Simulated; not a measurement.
**CrIr3 under changes of volume**

One of the cells (13.872 Å³/atom); the others are scaled copies at fixed shape and fractional positions:

```
Ir Cr
1.0
     3.81414    0.00000    0.00000
     0.00000    3.81414    0.00000
     0.00000    0.00000    3.81414
Ir Cr
3 1
Direct
  0.50000 0.00000 0.50000
  0.50000 0.50000 0.00000
  0.00000 0.50000 0.50000
  0.00000 0.00000 0.00000
```

The cell comes from a database or a generator and needn't be the stable form of this composition.

| Quantity | Value |
| --- | --- |
| Program | unnamed code |
| Functional | PBE |
| Potentials or basis | built-in PAW |
| Cutoff | 420 eV (not typed: the program's choice for these potentials) |
| k mesh | 7 × 7 × 7 |
| Occupations | fermi-dirac, width 0.05 eV |
| Spin | collinear spin, ferromagnetic start |
| Starting moments | [0.6, 0.6, 0.6, 3.0] μB |

```csv
volume (Å³/atom),energy over the lowest point (meV/atom),pressure (GPa),moment (μB per cell)
13.039,62.33,24.2,1.07
13.317,28.05,15.6,1.08
13.594,7.82,8.0,1.09
13.872,0.00,1.3,1.10
14.149,3.15,-4.6,1.12
14.427,15.92,-9.9,1.13
14.704,?,?,?
```

Task: What does the run at 14.704 Å³/atom give?

Result: Energy over the lowest point 37.25 meV/atom; pressure -14.5 GPa; moment 1.14 μB per cell.

Worked out: A Birch-Murnaghan fit of order 3 (a polynomial in V^(-2/3)) to the other rows has its minimum at 13.93 Å³/atom with B0 = V·E''(V) = 309 GPa and B' = 5.3. It gives 37.19 meV/atom at 14.704 Å³/atom, against the run's 37.25, and -dE/dV = -14.6 GPa, against -14.5. A straight line through the other rows of the moment, of slope 0.0443 μB per Å³/atom, extrapolates to 1.14 μB, against the run's 1.14.

Energies are extrapolated to zero smearing.

Caveats: the starting moments weren't kept.

Run times: 7 timed runs behind this (PBE single point; inputs of 4 atoms) needed 3.6 to 4.7 s of wall time each (median 4.4 s), on 2 threads of Arm Neoverse V2. Launch command: `dft run input.yaml --threads 2 --pin off --max-ram 5120MiB --backend cpu --events-out ev --progress --plain --runs-dir out`. The hosts were shared, so the times are rough. The program was a development build.
